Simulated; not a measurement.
The cell is COD entry 2310982, as deposited and not checked against the literature; nothing was relaxed.

SrPd$_{2}$: DFT, PBE, all-electron LAPW, scalar-relativistic.

```yaml
crystal:
  lattice:
    - [0.0, 3.913, 3.913]
    - [3.913, 0.0, 3.913]
    - [3.913, 3.913, 0.0]
  atoms:
    - { symbol: Sr, position: [0.5, 0.5, 0.5] }
    - { symbol: Sr, position: [0.75, 0.75, 0.75] }
    - { symbol: Pd, position: [0.125, 0.125, 0.125] }
    - { symbol: Pd, position: [0.625, 0.125, 0.125] }
    - { symbol: Pd, position: [0.125, 0.125, 0.625] }
    - { symbol: Pd, position: [0.125, 0.625, 0.125] }
kpoints:
  mp_grid: { grid: [6, 6, 6] }
  band_path:
    path:
      - [0.0, 0.0, 0.0]
      - [0.5, 0.0, 0.5]
      - [0.625, 0.25, 0.625]
      - [0.375, 0.375, 0.75]
      - [0.0, 0.0, 0.0]
      - [0.5, 0.5, 0.5]
      - [0.5, 0.25, 0.75]
      - [0.5, 0.0, 0.5]
    npoints: 8
scf:
  occupations: { method: fermi_dirac, width: 0.03 }
hamiltonian:
  xc: pbe
  pseudopotentials: { kind: all_electron, lapw: { basis_error: 0.001 } }
output:
  forces: true
  stress: true
  eigenvalues: true
  populations: true
  dos: { projected: true, de: 0.2, e_range: [-14, 8] }
```

Output:

```
Sr: projections on atomic orbitals take those of the free atom 1s2 2s2 2p6 3s2 3p6 3d10 4s2 4p6 5s2, of charge +0.00 (hamiltonian.pseudopotentials.projection_atoms)
Pd: projections on atomic orbitals take those of the free atom 1s2 2s2 2p6 3s2 3p6 3d10 4s2 4p6 4d10, of charge +0.00 (hamiltonian.pseudopotentials.projection_atoms)
LAPW: plane waves up to 8.314 Å⁻¹, error target 1.0e-3 eV per atom; small_component_spin mean_spin; Sr in spheres of 1.383 Å, 28 of its electrons in bands, Dirac shells []; Pd in spheres of 1.383 Å, 28 of its electrons in bands, Dirac shells []
Engine: dft
Pseudopotentials: kind: all_electron
Pseudopotential: Sr, LAPW, valence charge 28, Koelling and Harmon's equation, gaussian nucleus
Pseudopotential: Pd, LAPW, valence charge 28, Koelling and Harmon's equation, gaussian nucleus
Functional definition: PBE
  parameter kappa = 0.804
  parameter beta = 0.06672455060314922
  exchange = pbe_x(kappa = kappa, mu = beta*pi^2/3)
  correlation = pbe_c(beta = beta)
Crystal: 6 atoms, lattice volume = 119.828 Å³
Basis set: ecut = 263.3660006118861 eV, 1211 PW (Γ), exchange–correlation at level 2
Bands: 101, of which v1, the nominal top of the filled ones, is band 84 counted from 1 (83 counted from 0)
Symmetry: 48 space group operations
Space group: Fd-3m (ITA 227), of the structure as read, at distance tolerance 4.9e-5 Å
k-points: 16 of 216
Non-local potential: Sr, projectors of the file, none
Non-local potential: Pd, projectors of the file, none
Initial density: superposition of atomic densities (chi_scale 0.1, normalization cell, long waves kept (reshape's long-wave potential 0.00 eV rms))
Initial wavefunctions: plane waves of lowest kinetic energy (no species holds an atomic orbital)
Functional: x = pbe(κ = 0.804, μ = 0.2195149727645171), c = pbe(β = 0.06672455060314922)
iter 1 solved again at ethr=1.54e-2 eV; its pass at ethr=1.00e-1 eV (dr2=2.58e1 eV) is discarded
SCF iter   1: F=—  HF=-722278.276741 eV  |F-HF|=—  |Δ(HF+E_count)|=         —  Δρ=8.94e-2  dr2=2.58e1  ethr=1.54e-2  ⟨swp⟩=2.0  Hψ=9375  notcnv=0
preconditioner: auto → Kerker (q_TF=auto, 2.886 Å⁻¹)  [metal: Δε(μ)=0.032 eV  Ē_g=10.167 eV  σ=0.030 eV  W_gap=0.26  n_scr=58 (ndim 8)  ℏωp=25.4 eV  f_vac=0.000  D(μ)=10.78/eV (n_scr^D=136)]
SCF iter   2: F=—  HF=-722281.933451 eV  |F-HF|=—  |Δ(HF+E_count)|=    3.66e0  Δρ=4.70e-2  dr2=6.58e0  ethr=1.54e-2  ⟨swp⟩=2.9  Hψ=4473  notcnv=0
iter 3 solved again at ethr=1.55e-4 eV; its pass at ethr=3.92e-3 eV (dr2=2.60e-1 eV) is discarded
SCF iter   3: F=—  HF=-722268.890514 eV  |F-HF|=—  |Δ(HF+E_count)|=    1.30e1  Δρ=8.58e-3  dr2=2.60e-1  ethr=1.55e-4  ⟨swp⟩=2.1  Hψ=7975  notcnv=0
SCF iter   4: F=—  HF=-722268.679943 eV  |F-HF|=—  |Δ(HF+E_count)|=         —  Δρ=5.62e-3  dr2=4.16e-2  ethr=1.55e-4  ⟨swp⟩=2.0  Hψ=5038  notcnv=0
the basis was enlarged: its passes take 85.6 KiB over the memory plan, 2 of 2 planned eigensolver slots
SCF iter   5: F=—  HF=-722268.684654 eV  |F-HF|=—  |Δ(HF+E_count)|=   4.71e-3  Δρ=2.26e-3  dr2=8.40e-3  ethr=2.48e-5  ⟨swp⟩=2.0  Hψ=4943  notcnv=0
SCF iter   6: F=—  HF=-722268.687533 eV  |F-HF|=—  |Δ(HF+E_count)|=   2.88e-3  Δρ=9.95e-4  dr2=1.65e-3  ethr=5.00e-6  ⟨swp⟩=2.1  Hψ=4843  notcnv=0
SCF iter   7: F=—  HF=-722268.686349 eV  |F-HF|=—  |Δ(HF+E_count)|=   1.18e-3  Δρ=2.06e-4  dr2=6.17e-5  ethr=9.81e-7  ⟨swp⟩=2.1  Hψ=4773  notcnv=0
SCF iter   8: F=—  HF=-722268.686335 eV  |F-HF|=—  |Δ(HF+E_count)|=   1.42e-5  Δρ=1.39e-4  dr2=4.69e-5  ethr=3.68e-8  ⟨swp⟩=2.3  Hψ=4777  notcnv=0
SCF iter   9: F=—  HF=-722268.686331 eV  |F-HF|=—  |Δ(HF+E_count)|=   3.92e-6  Δρ=6.20e-5  dr2=1.62e-5  ethr=2.79e-8  ⟨swp⟩=2.0  Hψ=4772  notcnv=0
SCF iter  10: F=—  HF=-722268.686330 eV  |F-HF|=—  |Δ(HF+E_count)|=   1.82e-6  Δρ=4.22e-5  dr2=7.90e-6  ethr=9.65e-9  ⟨swp⟩=2.0  Hψ=4772  notcnv=0
SCF iter  11: F=—  HF=-722268.686327 eV  |F-HF|=—  |Δ(HF+E_count)|=   2.11e-6  Δρ=1.15e-5  dr2=5.38e-7  ethr=4.70e-9  ⟨swp⟩=2.0  Hψ=4772  notcnv=0
SCF iter  12: F=-722268.686327 eV  HF=-722268.686327 eV  |F-HF|=4.10e-8  |Δ(HF+E_count)|=   1.36e-7  Δρ=3.86e-6  dr2=4.77e-8  ethr=3.20e-10  ⟨swp⟩=2.0  Hψ=4772  notcnv=0
SCF 1 converged in 12 iterations: F = -722268.686327 eV  dr2 = 4.77e-8
NSCF: frozen V_eff on 57 k-points
SCF converged after 12 iterations
Free energy (F): -722268.686327 eV
Harris-Foulkes:  -722268.686327 eV  (|F-HF|=4.10e-8)
Internal energy: -722268.674819 eV  (E = F + TS)
E sigma→0 (E₀):  -722268.680573 eV
Entropy (-TS):   -0.011508 eV (-1.918 meV/atom)
Fermi energy:    16.555186 eV
--- Per-component energies (eV) ---
  E_band       = -19283.056177
  E_kinetic    = 751369.242607
  E_xc         = -21422.179138
  E_electrostatic = -1452215.738288  (all electrons and nuclei)
  E_smearing   = -0.011508  (= −TS)
  E_closure    = 0.000000  (closes the sum)
  E_atoms      = -722246.829394  (free atoms, spherical and without spin; not in F)
  Σ components = -722268.686327   (vs F -722268.686327, Δ=0.00e0)
  Basis errors (estimates in eV, not in F): energy 2.6e-4 per atom: plane waves 2.1e-4 (1.2e-4 summed), levels above the bands 6.3e-141, relativity 4.6e-8, radial functions 4.8e-5, core shells 4.6e-8; eigenvalues (radial functions only) 1.5e-6; not estimated: angular momenta, meshes, grids; target (lapw.basis_error) 1.0e-3; muffin-tin radii Sr 1.383 Å, Pd 1.383 Å
--- Forces (eV/Å), atoms counted from 1 ---
  atom   1  Sr    -0.00000000     0.00000000    -0.00000000
  atom   2  Sr    -0.00000000     0.00000000     0.00000000
  atom   3  Pd    -0.00000000    -0.00000000    -0.00000000
  atom   4  Pd     0.00000000     0.00000000    -0.00000000
  atom   5  Pd     0.00000000     0.00000000     0.00000000
  atom   6  Pd     0.00000000     0.00000000     0.00000000
  max |Σ_I F_I| component: 1.39e-17 eV/Å
--- Stress (GPa, compression-positive) ---
        3.581807      -0.000000       0.000000
       -0.000000       3.581807       0.000000
        0.000000       0.000000       3.581807
  P = ⅓ Tr σ = 3.5818 GPa (35.818 kbar)
--- Band table (eV; the first three rows and the last of 16) ---
  k-point 0: bands = ["-311.2743", "-311.2743", "-307.8262", "-307.8262", "-307.8262", "-307.8262", "-307.8262", "-307.8262", "-307.8262", "-307.8262", "-307.7934", "-307.7934", "-307.7934", "-307.7934", "-307.7934", "-307.7934", "-307.7934", "-307.7934", "-307.7845", "-307.7845", "-307.7845", "-307.7845", "-233.6438", "-233.6438", "-233.6438", "-233.6438", "-233.6438", "-233.6438", "-105.5866", "-105.5866", "-105.5866", "-105.5866", "-105.5866", "-105.5866", "-105.5852", "-105.5852", "-105.5852", "-105.5852", "-67.5565", "-67.5224", "-67.5224", "-67.5224", "-33.4970", "-33.3525", "-33.3525", "-33.3525", "-33.3097", "-33.3097", "-33.1972", "-33.1972", "-33.1972", "-33.1568", "-33.1568", "-33.1568", "-18.7770", "-18.6077", "-1.0481", "-1.0481", "-1.0481", "-0.6033", "-0.6033", "-0.6033", "10.4828", "11.8123", "12.2423", "12.2423", "12.2423", "12.9001", "12.9001", "13.2388", "13.2388", "13.2388", "14.9363", "14.9363", "14.9363", "15.0258", "15.0258", "15.0258", "15.0471", "15.0471", "16.5220", "16.5220", "16.5220", "16.9972", "16.9972", "17.5879", "17.5879", "17.5879", "18.2222", "19.6028", "19.6028", "19.6028", "23.5028", "23.5028", "23.9876", "24.4354", "24.4354", "24.4354", "26.2571", "26.2571", "26.2571"]
  k-point 1: bands = ["-311.2743", "-311.2743", "-307.8262", "-307.8262", "-307.8262", "-307.8262", "-307.8262", "-307.8262", "-307.8262", "-307.8262", "-307.7934", "-307.7934", "-307.7934", "-307.7934", "-307.7934", "-307.7934", "-307.7934", "-307.7934", "-307.7845", "-307.7845", "-307.7845", "-307.7845", "-233.6438", "-233.6438", "-233.6438", "-233.6438", "-233.6438", "-233.6438", "-105.5866", "-105.5866", "-105.5866", "-105.5866", "-105.5866", "-105.5866", "-105.5852", "-105.5852", "-105.5852", "-105.5852", "-67.5548", "-67.5241", "-67.5224", "-67.5224", "-33.4835", "-33.3482", "-33.3467", "-33.3467", "-33.3061", "-33.3061", "-33.2044", "-33.2044", "-33.1972", "-33.1753", "-33.1593", "-33.1593", "-18.7684", "-18.6162", "-1.0600", "-1.0600", "-1.0465", "-0.6124", "-0.5895", "-0.5895", "10.7250", "11.9815", "12.3156", "12.3477", "12.3477", "12.9661", "12.9661", "13.1481", "13.2799", "13.2799", "14.7516", "14.7516", "14.7996", "14.9232", "14.9528", "14.9528", "15.0168", "15.0168", "15.9330", "15.9330", "16.5220", "16.8320", "17.4630", "17.4630", "17.6921", "17.9851", "17.9851", "19.4978", "19.4978", "20.3911", "23.2584", "23.2584", "24.2864", "24.4995", "24.4995", "24.5013", "25.3293", "25.5313", "25.5313"]
  k-point 2: bands = ["-311.2743", "-311.2743", "-307.8262", "-307.8262", "-307.8262", "-307.8262", "-307.8262", "-307.8262", "-307.8262", "-307.8262", "-307.7934", "-307.7934", "-307.7934", "-307.7934", "-307.7934", "-307.7934", "-307.7934", "-307.7934", "-307.7845", "-307.7845", "-307.7845", "-307.7845", "-233.6438", "-233.6438", "-233.6438", "-233.6438", "-233.6438", "-233.6438", "-105.5866", "-105.5866", "-105.5866", "-105.5866", "-105.5866", "-105.5866", "-105.5852", "-105.5852", "-105.5852", "-105.5852", "-67.5507", "-67.5282", "-67.5225", "-67.5225", "-33.4545", "-33.3367", "-33.3367", "-33.3295", "-33.2904", "-33.2904", "-33.2268", "-33.2268", "-33.2242", "-33.1972", "-33.1629", "-33.1629", "-18.7476", "-18.6367", "-1.0817", "-1.0817", "-1.0609", "-0.6101", "-0.5642", "-0.5642", "11.2759", "12.3757", "12.5578", "12.5578", "12.5739", "13.0275", "13.1782", "13.1782", "13.4691", "13.4691", "14.2510", "14.3508", "14.3508", "14.6000", "14.6000", "14.8973", "15.0011", "15.0011", "15.1603", "15.3352", "15.3352", "16.5218", "17.8009", "18.1874", "18.1874", "18.4273", "18.4273", "19.3017", "19.3017", "20.5801", "22.9220", "22.9220", "23.3485", "24.4070", "24.4070", "24.9638", "24.9638", "25.1866", "26.3430"]
  k-point 15: bands = ["-311.2743", "-311.2743", "-307.8262", "-307.8262", "-307.8262", "-307.8262", "-307.8262", "-307.8262", "-307.8262", "-307.8262", "-307.7934", "-307.7934", "-307.7934", "-307.7934", "-307.7934", "-307.7934", "-307.7934", "-307.7934", "-307.7845", "-307.7845", "-307.7845", "-307.7845", "-233.6438", "-233.6438", "-233.6438", "-233.6438", "-233.6438", "-233.6438", "-105.5866", "-105.5866", "-105.5866", "-105.5866", "-105.5866", "-105.5866", "-105.5852", "-105.5852", "-105.5852", "-105.5852", "-67.5395", "-67.5395", "-67.5225", "-67.5225", "-33.3750", "-33.3750", "-33.3047", "-33.3047", "-33.2685", "-33.2685", "-33.2645", "-33.2645", "-33.2269", "-33.2269", "-33.1810", "-33.1810", "-18.6921", "-18.6921", "-1.1587", "-1.1587", "-0.8319", "-0.8319", "-0.4917", "-0.4917", "12.4140", "12.4140", "12.9625", "12.9625", "13.0694", "13.0694", "13.3413", "13.3413", "13.6862", "13.6862", "13.9210", "13.9210", "14.0815", "14.0815", "14.2603", "14.2603", "14.6811", "14.6811", "14.9125", "14.9125", "15.4257", "15.4257", "17.0169", "17.0169", "19.1015", "19.1015", "19.5959", "19.5959", "20.5927", "20.5927", "22.0243", "22.0243", "22.4199", "22.4199", "24.7792", "24.7792", "25.7841", "25.7841", "27.2618"]
--- Löwdin populations: 6 sites ---
  site symbol       q [e]
     0     Sr     37.0993
     1     Sr     37.0993
     2     Pd     45.6341
     3     Pd     45.6341
     4     Pd     45.6341
     5     Pd     45.6341
  spilling = 0.012557 (of n_electrons = 260.000000)
```

populations.tsv:

```
# site	symbol	l	j	q
# orbitals = lowdin
# n_electrons = 260.000000
# spilling = 0.012557
# projection_atom_Sr: 1s2 2s2 2p6 3s2 3p6 3d10 4s2 4p6 5s2
# projection_atom_Pd: 1s2 2s2 2p6 3s2 3p6 3d10 4s2 4p6 4d10
0	Sr	0_1S	-	1.999999
0	Sr	0_2S	-	1.999951
0	Sr	0_3S	-	1.999067
0	Sr	0_4S	-	1.980727
0	Sr	0_5S	-	1.133401
0	Sr	1_2P	-	6.000000
0	Sr	1_3P	-	5.999964
0	Sr	1_4P	-	5.986222
0	Sr	2_3D	-	9.999997
1	Sr	0_1S	-	1.999999
1	Sr	0_2S	-	1.999951
1	Sr	0_3S	-	1.999067
1	Sr	0_4S	-	1.980727
1	Sr	0_5S	-	1.133401
1	Sr	1_2P	-	6.000000
1	Sr	1_3P	-	5.999964
1	Sr	1_4P	-	5.986222
1	Sr	2_3D	-	9.999997
2	Pd	0_1S	-	2.000000
2	Pd	0_2S	-	1.999991
2	Pd	0_3S	-	1.999859
2	Pd	0_4S	-	1.997714
2	Pd	1_2P	-	6.000000
2	Pd	1_3P	-	5.999990
2	Pd	1_4P	-	5.998218
2	Pd	2_3D	-	9.999999
2	Pd	2_4D	-	9.638379
3	Pd	0_1S	-	2.000000
3	Pd	0_2S	-	1.999991
3	Pd	0_3S	-	1.999859
3	Pd	0_4S	-	1.997714
3	Pd	1_2P	-	6.000000
3	Pd	1_3P	-	5.999990
3	Pd	1_4P	-	5.998218
3	Pd	2_3D	-	9.999999
3	Pd	2_4D	-	9.638379
4	Pd	0_1S	-	2.000000
4	Pd	0_2S	-	1.999991
4	Pd	0_3S	-	1.999859
4	Pd	0_4S	-	1.997714
4	Pd	1_2P	-	6.000000
4	Pd	1_3P	-	5.999990
4	Pd	1_4P	-	5.998218
4	Pd	2_3D	-	9.999999
4	Pd	2_4D	-	9.638379
5	Pd	0_1S	-	2.000000
5	Pd	0_2S	-	1.999991
5	Pd	0_3S	-	1.999859
5	Pd	0_4S	-	1.997714
5	Pd	1_2P	-	6.000000
5	Pd	1_3P	-	5.999990
5	Pd	1_4P	-	5.998218
5	Pd	2_3D	-	9.999999
5	Pd	2_4D	-	9.638379
```

Spin polarisation is left out, and whether a magnetic state lies lower isn't shown here.

Time and hardware: the run behind this (6 atoms in its input) took 91 s of wall time on 2 threads (processor not recorded). The program was a development build.
